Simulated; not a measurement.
## CoSbS: settings compared

Run with:

```bash
dft run input.yaml --threads 1 --pin off --max-ram 2560MiB --backend cpu --events-out ev --progress --plain --runs-dir out
```

input.yaml:

```yaml
crystal:
  lattice:
    - [4.844482, 0.0, 0.0]
    - [0.0, 5.817753, 0.0]
    - [0.0, 0.0, 3.586885]
  atoms:
    - { symbol: Co, position: [0.2806, 0.0, 0.0] }
    - { symbol: Co, position: [0.7194, 0.5, 0.5] }
    - { symbol: Sb, position: [0.0412, 0.374, 0.0] }
    - { symbol: Sb, position: [0.9588, 0.874, 0.5] }
    - { symbol: S, position: [0.454, 0.6337, 0.0] }
    - { symbol: S, position: [0.546, 0.1337, 0.5] }
  symmetry: { tolerance: 0.0003 }
kpoints:
  mp_grid: { grid: [4, 3, 5], shift: [0, 0, 0] }
magnetization:
  spin_polarized: false
scf:
  occupations: { method: fermi_dirac }
hamiltonian:
  pseudopotentials: { kind: paw }
  xc: r2scan
basis:
  ecutwfc: 500
output:
  forces: true
  stress: true
  eigenvalues: true
  write_density: true
  write_potential: true
  elf: true
  volumetric_format: npy
relax:
  max_steps: 40
  cell: {}
```

Origin of the cell: a database entry, scaled a little.

The smearing width isn't typed, so it takes its default of 0.1 eV.

Output of this run (shortened):

```
Pseudopotentials: kind: paw
Pseudopotential: Co, paw, valence charge 17, recommended cutoff 500 eV (meta_gga), Co.paw
Pseudopotential: Sb, paw, valence charge 15, recommended cutoff 500 eV (meta_gga), Sb.paw
Pseudopotential: S, paw, valence charge 6, recommended cutoff 500 eV (meta_gga), S.paw
Functional definition: r2SCAN
  exchange = r2scan_x(k0 = k0, k1 = k1, a1 = a1)
  correlation = r2scan_c
Crystal: 6 atoms, lattice volume = 101.093 Å³
Basis set: ecut = 500 eV, 2589 PW (Γ), exchange–correlation on 144×180×108 points (64 copies of the dense FFT grid, shifted against one another)
Bands: 46, of which v1, the nominal top of the filled ones, is band 38 counted from 1 (37 counted from 0)
Symmetry: 4 space group operations
[… 11 lines left out …]
Initial density: superposition of atomic densities (neutral atoms: chi_scale 0, normalization atom), corrected by the library's trained network
Functional: x = r2scan, c = r2scan; τ floored in thin density (d = 2e-4 eV/Å³)
SCF iter   1: F=—  HF=-25074.932474 eV  Δρ=1.20e-2  dr2=8.98e-2  dr2_τ=1.15e-1
SCF iter   2: F=—  HF=-25075.136811 eV  Δρ=9.68e-3  dr2=5.50e-2  dr2_τ=1.18e-3  defer=4
SCF iter   3: F=—  HF=-25075.136785 eV  Δρ=7.64e-3  dr2=3.65e-2  dr2_τ=4.58e-4  defer=4
SCF iter   4: F=—  HF=-25075.136859 eV  Δρ=1.98e-3  dr2=1.87e-3  dr2_τ=4.12e-4  defer=4
SCF iter   5: F=—  HF=-25075.137716 eV  Δρ=1.10e-3  dr2=7.91e-4  dr2_τ=2.15e-5  defer=4
SCF iter   6: F=—  HF=-25075.137847 eV  Δρ=4.51e-4  dr2=1.66e-4  dr2_τ=1.47e-6  defer=4
SCF iter   7: F=—  HF=-25075.137852 eV  Δρ=8.87e-5  dr2=9.72e-6  dr2_τ=6.45e-7  defer=4
SCF iter   8: F=—  HF=-25075.137834 eV  Δρ=4.91e-5  dr2=1.73e-6  dr2_τ=1.48e-8  defer=4
SCF iter   9: F=-25075.137834 eV  HF=-25075.137834 eV  Δρ=5.67e-6  dr2=5.28e-8  dr2_τ=3.81e-9
relax step   1: F+E_penalty+E_count = -25075.137834 eV  Δ(F+E_penalty+E_count) = +0.000e0 eV  max|allowed force component| = 2.460e-1 eV/Å  Δτ_max = 0.0000 Å  P = +1.335 GPa  Ω = 101.093 Å³ […]
relax step   2: F+E_penalty+E_count = -25075.149529 eV  Δ(F+E_penalty+E_count) = -1.169e-2 eV  max|allowed force component| = 7.552e-2 eV/Å  Δτ_max = 0.0247 Å  P = -0.134 GPa  Ω = 102.286 Å³ […]
relax step   3: F+E_penalty+E_count = -25075.151510 eV  Δ(F+E_penalty+E_count) = -1.981e-3 eV  max|allowed force component| = 2.909e-2 eV/Å  Δτ_max = 0.0086 Å  P = -0.078 GPa  Ω = 102.185 Å³ […]
relax step   4: F+E_penalty+E_count = -25075.151803 eV  Δ(F+E_penalty+E_count) = -2.930e-4 eV  max|allowed force component| = 1.981e-2 eV/Å  Δτ_max = 0.0016 Å  P = +0.017 GPa  Ω = 102.125 Å³ […]
relax step   5: F+E_penalty+E_count = -25075.151867 eV  Δ(F+E_penalty+E_count) = -6.388e-5 eV  max|allowed force component| = 5.218e-3 eV/Å  Δτ_max = 0.0018 Å  P = +0.006 GPa  Ω = 102.145 Å³ […]
relax step   6: F+E_penalty+E_count = -25075.152256 eV  Δ(F+E_penalty+E_count) = -3.892e-4 eV  max|allowed force component| = 5.254e-3 eV/Å  Δτ_max = 0.0000 Å  P = +0.009 GPa  Ω = 102.145 Å³  stress off target by 1.51e-2 GPa […]
SCF 6 converged in 6 iterations: F = -25075.152256 eV  dr2 = 3.63e-11
basis re-selected at this cell: Δ(F+E_penalty+E_count) = -3.892e-4 eV, ΔP = +0.003 GPa vs the last step (what re-selecting the basis moved, of the pressure what is left beyond the Pulay corre […]
SCF converged after 6 iterations
Free energy (F): -25075.152256 eV
Harris-Foulkes:  -25075.152256 eV  (|F-HF|=2.62e-10)
Internal energy: -25075.126612 eV  (E = F + TS)
E sigma→0 (E₀):  -25075.139434 eV
Entropy (-TS):   -0.025644 eV (-4.274 meV/atom)
Fermi energy:    13.157447 eV
--- Per-component energies (eV) ---
  E_band       = -925.409433
  E_kinetic    = 1543.767744
  E_local      = -10777.719717  (includes V_loc(G=0)·N_el)
  E_nonlocal   = 1703.216404
  E_hartree    = 4730.806391
  E_xc         = -755.820554
  E_vxc        = -857.391296  (∫ρ·V_xc dr)
  E_paw        = -13477.300922  (= ΣΔE_a)
  E_vpaw       = -2050.639687  (= ΣTr[D̂ρ^β])
  E_aug_tail   = 0.000070  (compensation charges beyond the density's cutoff)
  E_vtau       = 51.744508  (kinetic-family band-sum trace: ∫τ·v_τ [+ j·A + Jᵃ·Aᵃ] dr)
  E_ewald      = -8042.278157
  E_core_change = 0.202128  (= ΣΔE_core)
  E_smearing   = -0.025644  (= −TS)
  Σ components = -25075.152256   (vs F -25075.152256, Δ=0.00e0)
--- Forces (eV/Å), atoms counted from 1 ---
  atom   1  Co     0.005227     0.005254    -0.000000
  atom   2  Co    -0.005227     0.005254    -0.000000
  atom   3  Sb     0.000435    -0.002331    -0.000000
  atom   4  Sb    -0.000435    -0.002331    -0.000000
  atom   5  S     -0.002253    -0.002923     0.000000
  atom   6  S      0.002253    -0.002923     0.000000
  max |Σ_I F_I| component: 3.60e-7 eV/Å
--- Stress (GPa, compression-positive) ---
        0.005569      -0.000000      -0.000000
       -0.000000       0.006717      -0.000000
       -0.000000      -0.000000       0.015058
  P = ⅓ Tr σ = 0.0091 GPa (0.091 kbar)
--- Relaxed structure (5 steps of the walk, 5 accepted, 1 SCFs on fresh bases) ---
  F+E_penalty+E_count = -25075.152256 eV   max|allowed force component| = 5.254e-3 eV/Å   (the final SCF, on the basis selected at the relaxed cell)
  cell:  # Å, volume = 102.1451 Å³
    - [4.849390, 0.0, 0.0]
    - [0.0, 5.817689, 3.031e-18]
    - [0.0, 1.869e-18, 3.620595]
  atoms:
    - { symbol: Co, position: [0.280314, -0.000569, 0.0] }
    - { symbol: Co, position: [0.719686, 0.499431, 0.5] }
    - { symbol: Sb, position: [0.036620, 0.373165, 0.0] }
    - { symbol: Sb, position: [0.963380, 0.873165, 0.5] }
    - { symbol: S, position: [0.456655, 0.635104, 1.263e-19] }
    - { symbol: S, position: [0.543345, 0.135104, 0.5] }
```

The same input was run again with these changes:

1. `hamiltonian.hubbard` default → { sites: [{ species: Co, l: d, u_eff: 1.0 }], double_counting: fll }; `kpoints.mp_grid.grid` [4, 3, 5] → [3, 2, 4]
2. `scf.lower_state_search` default → "off"; `kpoints.mp_grid.shift` [0, 0, 0] → [0.5, 0.5, 0.5]
3. `hamiltonian.xc` r2scan → pbe; `scf.occupations.method` fermi_dirac → cold; `scf.occupations.width` default → 0.1
4. `total_charge` default → -4; `scf.max_iter` default → 50

```
 run        end  SCF iterations  volume (Å³/atom)  max force component (eV/Å)  moment (μB)  ΔE(σ→0) (meV/atom)
base  converged              41             17.02                       0.005            –                   0
   1  converged              47             17.06                       0.008            –                   –
   2  converged              40             17.02                       0.006            –               -2.68
   3  converged              39             17.24                       0.004            –                   –
   4  converged              94             17.94                       0.004            –                   –
```

Energies are compared only where functional, datasets, charge and starting cell are the same.

Not properties of the system: run 1 (too coarse or loose: `kpoints.mp_grid.grid` = [3, 2, 4]), run 4 (a charge that the system can't hold).

Caveats of the base run: no spin polarisation, so a magnetic state may lie lower; no spin-orbit coupling, though heavy elements are present; the k mesh is coarse if the cell is a metal; the relaxation held the start's symmetry, so the end may be a saddle point.

Run 4: charged cell with a uniform background, whose pressure depends on convention.

The base run took 2.7 min on 1 thread of Arm Neoverse V1 (shared host), peak memory 0.56 GiB, from the program's own first density.
